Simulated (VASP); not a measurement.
# ZnSe: self-consistent run

ZnSe, Pmm2 (no. 25), 4 atoms in the cell. PBE with D4; PAW potentials Se, Zn (PBE set).

The cell is changed on purpose: last atom moved by 0.08 Å along z, cell strained by -1.0% along z.

What the run is for: stress.

## Input

INCAR:
```
SYSTEM = ZnSe
GGA = PE
IVDW = 13
ISMEAR = 0
SIGMA = 0.03
LWAVE = .False.
LCHARG = .False.
ISIF = 2
PREC = Accurate
LASPH = .True.
LREAL = .False.
ALGO = Normal
EDIFF = 1E-8
NELM = 120
GGA_COMPAT = .False.
ENCUT = 720
EFERMI = MIDGAP
NBANDS = 42
```

KPOINTS:
```
Automatic mesh
0
Gamma
  11 11 7
  0 0 0
```

POSCAR:
```
ZnSe
1.0
    4.1077020000      0.0000000000      0.0000000000
    0.0000000000      4.1077020000      0.0000000000
    0.0000000000      0.0000000000      6.0096465000
Se Zn
2 2
Direct
    0.5000000000      0.0000000000      0.7537200000
    0.0000000000      0.5000000000      0.2462800000
    0.5000000000      0.5000000000      0.0000000000
    0.0000000000      0.0000000000      0.0131788100
```

Commands:
```
cat potpaw_PBE.64/Se/POTCAR potpaw_PBE.64/Zn/POTCAR > POTCAR
mpirun -np 1 vasp_std > vasp.out
```

## Result

- Pressure (GPa): -1.32
- Gap on the mesh (eV): 1.857
- Fermi level (eV): 1.670

Levels at the zone centre (eV from the valence top there):

| 1 | 2 | 3 |
|---|---|---|
| -0.010 | 0.000 | 1.857 |

The largest force is 0.447 eV/A.

Limits: this is another structure than the stable one of the compound.

VASP 6.6.1 took 680 s on 1 core (Intel Xeon Platinum 8259CL @ 2.50GHz (Skylake/Cascade Lake)), a shared host.
